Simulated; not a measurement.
# GaP (F-43m): calculation of the elastic constants, by script

What are the elastic constants of GaP (F-43m), and is the cell stable? The task is a calculation of the elastic constants, for GaP (F-43m).

Program: an electronic-structure code through its Python package. Level of theory: DFT PBE, plane waves, PAW. These are calculated values, not measurements.

**Measured values to compare with.**

“Selective Growth of GaP Crystals on CMOS-Compatible Si Nanotip Wafers by Gas Source Molecular Beam Epitaxy”, 2024, pmc:10995952 quotes, for a bulk crystal of GaP: lattice constant a 5.4505 Å.

From “Phosphorous dimerization in GaP at high pressure”, 2017, arxiv:1709.06667, for a bulk crystal of GaP: bulk modulus 87.5 ± 0.6 GPa.

The runs below are set against these values where they give the same quantity.

### 1 The structure

Symmetry: F-43m, No. 216, cubic system. Conventional cell: a = 5.451 Å, b = 5.451 Å, c = 5.451 Å, α = 90.00°, β = 90.00°, γ = 90.00°. Around Ga (site symmetry -43m) lie 4 P at 2.36 Å. P (site symmetry -43m) has 4 Ga at 2.36 Å as nearest neighbours.

POSCAR, read by the script:

```text
GaP
1.0
   0.00000000    2.72525000    2.72525000
   2.72525000    0.00000000    2.72525000
   2.72525000    2.72525000    0.00000000
Ga P
1 1
Direct
   0.00000000    0.00000000    0.00000000
   0.25000000    0.25000000    0.25000000
```

### 2 The code

The input, gap.py:

```python
# -*- coding: utf-8 -*-
from dataclasses import replace
import logging
import sys
import warnings

import dft as az
from ase.io import read
import numpy as np

logging.basicConfig(stream=sys.stdout, format="%(levelname)s:%(name)s:%(message)s")
log = logging.getLogger("run")
log.setLevel(logging.INFO)


def main():
    warnings.simplefilter("ignore", az.DeckWarning)

    atoms = read("POSCAR", format="vasp")
    gap = az.Crystal.from_ase(atoms)

    setup = gap.calculation().pseudopotentials("paw").occupations("fixed").kpoints(8, 8, 8)
    rest = setup.relax(cell=True).run().lattice
    relaxed = az.Crystal(lattice=az.Lattice.of(rest.cell_ang))
    for site in rest.sites:
        relaxed = relaxed.atom(site.symbol, site.position_frac)
    setup = replace(setup, crystal=relaxed)
    log.info("relaxed volume {:.3f} A^3".format(abs(np.linalg.det(rest.cell_ang))))
    done = setup.elastic("clamped_ion", amplitude=0.01).run()
    elastic = done.elastic

    log.info("C_ij (GPa), Voigt order xx yy zz yz xz xy")
    for row in elastic.c_gpa:
        print(" ".join(f"{value:8.1f}" for value in row))
    print("smallest eigenvalue of C:", round(elastic.stability.min_eigenvalue_gpa, 1), "GPa; stable:", elastic.stability.stable)
    if elastic.stability.min_eigenvalue_gpa > 0:
        for name, value in elastic.moduli.to_plain().items():
            log.info(f"{name:14s} {value:9.3f}")
        S = np.linalg.inv(elastic.c_gpa)
        print("Young modulus along x, y, z (GPa):", np.round(1 / np.diag(S)[:3], 1))
        print("linear compressibility along x, y, z (1/TPa):", np.round(1000 * S[:3, :3].sum(axis=1), 2))


if __name__ == "__main__":
    main()
```

### 3 Running it

Command:

```sh
$ python gap.py
```

Log:

```text
INFO:run:relaxed volume 41.709 A^3
INFO:run:C_ij (GPa), Voigt order xx yy zz yz xz xy
   125.7     52.7     52.7     -0.0      0.0      0.0
    52.7    125.7     52.7     -0.0      0.0     -0.0
    52.7     52.7    125.7      0.0     -0.0      0.0
     0.0     -0.0     -0.0     83.0      0.0     -0.0
    -0.0     -0.0     -0.0     -0.0     83.0     -0.0
     0.0     -0.0     -0.0     -0.0     -0.0     83.0
smallest eigenvalue of C: 73.0 GPa; stable: True
INFO:run:k_voigt_gpa       77.070
INFO:run:k_reuss_gpa       77.070
INFO:run:k_hill_gpa        77.070
INFO:run:g_voigt_gpa       64.418
INFO:run:g_reuss_gpa       54.979
INFO:run:g_hill_gpa        59.698
INFO:run:youngs_gpa       142.343
INFO:run:poisson            0.192
Young modulus along x, y, z (GPa): [94.5 94.5 94.5]
linear compressibility along x, y, z (1/TPa): [4.33 4.33 4.33]
```

It took 37 s on 1 thread of Arm Neoverse V2, shared host; peak memory 0.5 GiB.

Lines on the test bed's own set-up are left out of the output.

A comment line of the script is reworded here; the code is as run.

### 4 Run by run

One row for each of the 2 runs:

```tsv
run	kind of run	energy from run 1 (meV/atom)	final volume (Å³/atom)	pressure (GPa)	gap on the mesh (eV)	SCF cycles in all	CPU time (s)
1	relaxation	0.00	20.85	0.04	1.58	21	4.5
2	elastic constants	0.00	20.85	0.04	1.58	71	31
```

### 5 The relaxation of run 1, step by step

The steps of the relaxation:

```csv
step,E - E(step 1) (eV/cell),largest force component (eV/Å),pressure (GPa),volume (Å³)
1,0.0000,0.0000,2.51,40.48
2,-0.0084,0.0000,0.75,41.33
3,-0.0092,0.0000,0.04,41.71
4,-0.0095,0.0000,0.04,41.71
```

Step 1 is the start. Step 4 repeats the geometry before it on a plane-wave basis chosen anew for that cell, so its energy need not be comparable with the rows above.

Lengths and angles in the start's conventional setting:

|  | before | after | change |
| --- | --- | --- | --- |
| a (Å) | 5.450 | 5.505 | +1.0 % |
| b (Å) | 5.450 | 5.505 | +1.0 % |
| c (Å) | 5.450 | 5.505 | +1.0 % |
| volume (Å³/atom) | 20.24 | 20.85 | +3.0 % |
| shortest distance (Å) | 2.360 | 2.384 | +1.0 % |
| space group (0.01 Å) | F-43m | F-43m | same |

The run keeps the 24 symmetry operations of the start, so it could not have lowered the symmetry.

### 6 The elastic tensor

C in GPa, Voigt order xx yy zz yz xz xy:

```
125.7  52.7  52.7   0.0   0.0   0.0
 52.7 125.7  52.7   0.0   0.0   0.0
 52.7  52.7 125.7   0.0   0.0   0.0
  0.0   0.0   0.0  83.0   0.0   0.0
  0.0   0.0   0.0   0.0  83.0   0.0
  0.0   0.0   0.0   0.0   0.0  83.0
```

Its eigenvalues (GPa): 73.0, 73.0, 83.0, 83.0, 83.0, 231.2.

### 7 What came out

```
                                                  quantity                                                                      value
                                             runs compared                                                                          2
                          moves of the relaxation of run 1                                                                          2
energy gained in run 1 (ahead of the last change of basis)                                                               4.6 meV/atom
                     last largest force component of run 1                                                                0.0000 eV/Å
                        relaxed conventional cell of run 1  a = 5.505 Å, b = 5.505 Å, c = 5.505 Å, α = 90.00°, β = 90.00°, γ = 90.00°
                           space group at the end of run 1                                                                      F-43m
                                       bulk modulus (Hill)                                                                   77.1 GPa
                                      shear modulus (Hill)                                                                   59.7 GPa
                                     least eigenvalue of C                                                                   73.0 GPa
```

The dearest, run 2 (elastic constants), took some 7 times as long as run 1 (relaxation). Measured lattice constant a of GaP: 5.4505 Å (quoted in “Selective Growth of GaP Crystals on CMOS-Compatible Si Nanotip Wafers by Gas Source Molecular Beam Epitaxy”, 2024, pmc:10995952). This calculation gives 5.505 Å (+1.0 %). That is the cell relaxed with PBE, without thermal expansion or zero-point motion. In run 1, over 2 moves the cell grew by 3.0 % in volume, and the space group stayed F-43m. All eigenvalues of C are positive, so the cell resists every small strain. The ratio K/G is 1.29, on the brittle side of Pugh's 1.75. A measured bulk modulus of GaP is 87.5 GPa (“Phosphorous dimerization in GaP at high pressure”, 2017, arxiv:1709.06667); the calculated 77 GPa misses it by -11.9 %. The calculation has no temperature. Caveats:
- A positive definite tensor excludes instabilities under uniform strain alone; phonons elsewhere in the zone can still be imaginary.
- No functional is typed, so the default, PBE, holds.
- These are clamped-ion constants: where atoms have free coordinates under strain, the relaxed-ion ones can be far smaller or negative, so this tensor doesn't settle whether the crystal is stable.
- The constants belong to the cell that was strained; where it wasn't relaxed first it may be under stress.
